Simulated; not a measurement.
Polymorphs of K₄BeP₂

All numbers below come from DFT PBE, scalar-relativistic, plane waves, PAW. All cells share a 420 eV cutoff and Γ-centred k meshes spaced at most 0.3 Å⁻¹ (0.19 for metals, 2π included).

These are static lattice energies at zero pressure. Only the structures computed here compete, so a lower one can exist. For metals, differences of a few meV/atom aren't resolved. No run is spin-polarised.

```csv
#,started from,space group,atoms,V (Å³/atom),ΔE (meV/atom),gap on mesh (eV)
1,database cell,R-3m (No. 166),7,32.7,0,1.14
2,"K2NiF4 type, changed",I4/mmm (No. 139),7,42.4,692,0.00
3,"sites of a reported Cu2HgI4 cell, changed",P4/mmm (No. 123),7,32.2,812,0.00
```

The lowest structure: Space group R-3m (No. 166), trigonal, a = 5.599 Å, c = 25.277 Å. K on Wyckoff site c (2 atoms of the primitive cell) has 3 P at 3.35 Å, 3 Be at 3.42 Å and 3 K at 3.82 Å (next K at 3.92 Å); K on Wyckoff site c (2 atoms of the primitive cell) has 4 P at 3.28–3.43 Å (next K at 3.82 Å); Be is coordinated by 2 P at 2.00 Å; around P lie 1 Be at 2.00 Å. Its energy against the elements is -0.397 eV/atom. The zero of energy is the lowest elemental structures computed at the same level; no fitted shifts are applied.

```cif
data_structure
_symmetry_space_group_name_H-M 'R-3m:H'
_symmetry_Int_Tables_number 166
_cell_length_a 5.5985
_cell_length_b 5.5985
_cell_length_c 25.2765
_cell_angle_alpha 90.000
_cell_angle_beta 90.000
_cell_angle_gamma 120.000
_cell_volume 686.12
loop_
_atom_site_label
_atom_site_type_symbol
_atom_site_symmetry_multiplicity
_atom_site_Wyckoff_symbol
_atom_site_fract_x
_atom_site_fract_y
_atom_site_fract_z
_atom_site_occupancy
K1 K 6 c 0.33333 0.66667 0.04387 1
K2 K 6 c 0.00000 0.00000 0.20862 1
Be1 Be 3 a 0.00000 0.00000 0.00000 1
P1 P 6 c 0.00000 0.00000 0.07896 1
```

The second: Space group I4/mmm (No. 139), tetragonal, a = 6.297 Å, c = 14.978 Å. Around K on Wyckoff site c (2 atoms of the primitive cell) lie 2 Be at 3.15 Å and 4 P at 3.33 Å; K on Wyckoff site e (2 atoms of the primitive cell) has 1 P at 3.04 Å and 1 Be at 3.37 Å; Be is coordinated by 4 K at 3.15 Å and 2 K at 3.37 Å; P has 1 P at 2.14 Å.

Run times: 10 of the runs behind this took 4 s to 3.1 min of wall time each (median 40 s), on one thread of Arm Neoverse V1 or Intel Xeon at 2.8 GHz (Skylake/Cascade Lake), where recorded. Launch command of the longest: `dft run input.yaml --threads 1 --pin off --max-ram 2560MiB --backend cpu --events-out ev --progress --plain --runs-dir out`. Some hosts were shared, and the program was a development build.
